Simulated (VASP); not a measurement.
Wanted: the native input for a VASP 6.6.1 run.

| Item | Value |
| --- | --- |
| Task | single point |
| Functional | HSE06 |
| Potentials or basis | VASP PAW PBE potentials, release 64 (Pt, Te) |
| Cutoff | 450 eV |
| k mesh | 3 × 3 × 2 |
| Occupations | gaussian, width 0.05 eV |
| Spin | collinear spin, ferromagnetic start |
| Starting moments | [0.5, 0.5, 0.0, 0.0, 0.0, 0.0] μB |
| Grid for exact exchange (PRECFOCK) | Fast |
| Screening parameter | 0.2 1/A |
| Further INCAR settings | ALGO = Normal; EDIFF = 1e-07 |

Te2Pt:

```
CELL_PARAMETERS angstrom
4.01800 0.00000 0.00000
-2.00900 3.47969 5.21200
0.00000 0.00000 10.42400
ATOMIC_POSITIONS crystal
Pt 0.00000 0.00000 0.00000
Pt 0.00000 0.00000 0.50000
Te 0.33333 0.66667 0.79167
Te 0.66667 0.33333 0.20833
Te 0.33333 0.66667 0.29167
Te 0.66667 0.33333 0.70833
```

One way to write it, as run:

POSCAR

```
Te2Pt
1.0
    4.0179994500      0.0000000000      0.0000000000
   -2.0089997300      3.4796896000      5.2119993300
    0.0000000000      0.0000000000     10.4239986600
Pt Te
2 4
Direct
    0.0000000000      0.0000000000      0.0000000000
    0.0000000000      0.0000000000      0.5000000000
    0.3333333333      0.6666666667      0.7916666667
    0.6666666667      0.3333333333      0.2083333334
    0.3333333333      0.6666666667      0.2916666666
    0.6666666667      0.3333333333      0.7083333334
```

INCAR.step1

```
SYSTEM = Te2Pt
PREC = Accurate
ENCUT = 450
EDIFF = 1E-5
ISMEAR = 0
SIGMA = 0.05
LREAL = .False.
LASPH = .True.
NELM = 60
ALGO = Normal
ISIF = 2
LWAVE = .True.
LCHARG = .False.
ISPIN = 2
MAGMOM = 0.5 0.5 0 0 0 0
LORBIT = 11
LMAXMIX = 4
GGA = PE
```

INCAR.step2

```
SYSTEM = Te2Pt
PREC = Accurate
ENCUT = 450
EDIFF = 1E-7
ISMEAR = 0
SIGMA = 0.05
LREAL = .False.
LASPH = .True.
NELM = 60
ALGO = Normal
ISIF = 2
LWAVE = .False.
LCHARG = .False.
ISPIN = 2
MAGMOM = 0.5 0.5 0 0 0 0
LORBIT = 11
LMAXMIX = 4
GGA = PE
LHFCALC = .True.
HFSCREEN = 0.2
PRECFOCK = Fast
ISTART = 1
```

KPOINTS

```
Automatic mesh
0
Gamma
  3 3 2
  0 0 0
```

Potentials or basis: VASP PAW PBE potentials, release 64 (Pt, Te).

The run is started by

```sh
$ cat potpaw_PBE.64/Pt/POTCAR potpaw_PBE.64/Te/POTCAR > POTCAR
$ cp INCAR.step1 INCAR
$ mpirun -np 1 vasp_std > vasp.out
$ cp INCAR.step2 INCAR
$ mpirun -np 1 vasp_std > vasp.out
```

Results of the run:

- Pressure: 2.9 GPa
- Largest force: 0.609 eV/Å
- Band gap on the k mesh: none (metal or under the smearing width)
- Net moment: 0.11 μB per cell
- Site moments: Pt +0.03; Te +0.01 μB
- Valence electrons inside the program's atomic spheres: Pt 9.59; Te 3.43

Caveat: the k mesh is coarse (spacing up to 0.60 Å⁻¹), so the values aren't converged, least of all with exact exchange; the PAW data sets were made with another functional, which shifts forces and pressure a little.

Wall time 25 min on 1 thread of Intel(R) Xeon(R) 6975P-C (Granite Rapids), with other jobs on the host, peak memory 0.49 GiB.
